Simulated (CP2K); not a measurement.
SiNi:

```
CELL_PARAMETERS angstrom
2.94277 0.00000 0.00000
0.00000 3.28033 0.00000
0.00000 0.00000 4.67745
ATOMIC_POSITIONS crystal
Ni 0.50000 0.50000 0.34250
Ni 0.00000 0.00000 0.65750
Si 0.50000 0.50000 0.84314
Si 0.00000 0.00000 0.15686
```

The cell is a database's computed one.

Base run:

```yaml
Program: CP2K 2026.2
Functional: LDA
Potentials_or_basis: GTH_POTENTIALS Ni GTH-PBE-q18; POTENTIAL_UZH Si GTH-PBE-q4; TZVP-MOLOPT-SR-GTH, TZVP-MOLOPT-PBE-GTH basis
Density_cutoff: 13606 eV
k_mesh: 9 × 8 × 6
Occupations: fermi-dirac, width 0.05 eV
Spin: collinear spin, ferromagnetic start
Starting_moments: "[1.0, 1.0, 0.0, 0.0] μB"
```

Its results: pressure -2.1 GPa; largest force 0.339 eV/Å.

Question: After a change of settings the same cell gave: pressure 16.9 GPa; largest force 0.070 eV/Å. Which change was it?
A. functional from LDA to RPBE
B. functional from LDA to r2SCAN
C. functional from LDA to rev-vdW-DF2
D. functional from LDA to vdW-DF2

Answer: D.

Caveats: the potentials were made for another functional, which shifts forces and pressure; the basis of atomic orbitals isn't converged, which shifts pressures, moduli and gaps.

Runs at the PBE level aren't shown here.

Timing: 6 timed runs behind this (inputs of 4 atoms) took 90 s to 3.2 min of wall time each (median 1.7 min), on 2 MPI ranks of Arm Neoverse V2. Of these: LDA band structure, 90 s; rev-vdW-DF2 band structure, 97 s; RPBE band structure, 1.8 min; vdW-DF2 band structure, 1.9 min; r2SCAN band structure, 3.2 min. This isn't a like-for-like benchmark. The hosts were shared, so the times are rough.
